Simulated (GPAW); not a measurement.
## The net moment per atom of InCo3N, sorted by core time

```
In Co N
1.0
     3.82710    0.00000    0.00000
     0.00000    3.82710    0.00000
     0.00000    0.00000    3.82710
In Co N
1 3 1
Direct
  0.00000 0.00000 0.00000
  0.00000 0.50000 0.50000
  0.50000 0.00000 0.50000
  0.50000 0.50000 0.00000
  0.50000 0.50000 0.50000
```

The cell comes from a database or a generator and needn't be the stable form of this composition.

```csv
rung,level,program and potentials,cutoff (eV),k mesh,smearing,core time,chip,net moment per atom (μB),notes
GGA,PBEsol,"GPAW, PAW data sets generated for this functional",800,5 × 5 × 5,fermi-dirac 0.05,3.7 min,Arm Neoverse V2,(a),-
LDA,LDA,"GPAW, the program's PAW data sets (release 1.2.1) made for this functional",800,5 × 5 × 5,fermi-dirac 0.05,4 min,Arm Neoverse V2,0.46,-
GGA,BLYP,"GPAW, PAW data sets generated for this functional",800,5 × 5 × 5,fermi-dirac 0.05,4.4 min,Arm Neoverse V2,0.53,-
meta-GGA,r2SCAN,"GPAW, GPAW PAW data sets (gpaw-data 1.2.1)",800,5 × 5 × 5,fermi-dirac 0.05,8.6 min,Arm Neoverse V2,0.67,potentials made for PBE
```

Times are single runs on shared hosts, so they are rough; meshes, cutoffs and the tasks' sizes weigh on the time. Task: band structure. All rows: collinear spin, ferromagnetic start. Smearing widths are in eV. For a metal such meshes aren't converged. Meshes are those of the run's cell of 5 atoms unless a note names another. A magnetic state is the one that its parallel start led to; the crystal's real order can differ. Runs on faulty files, with rough fits or with known faults for this quantity aren't shown. PBE isn't shown for this crystal. No row holds spin-orbit coupling.

Problem. Estimate the value left out from the other rows.

Solution. (a) 0.52 μB.
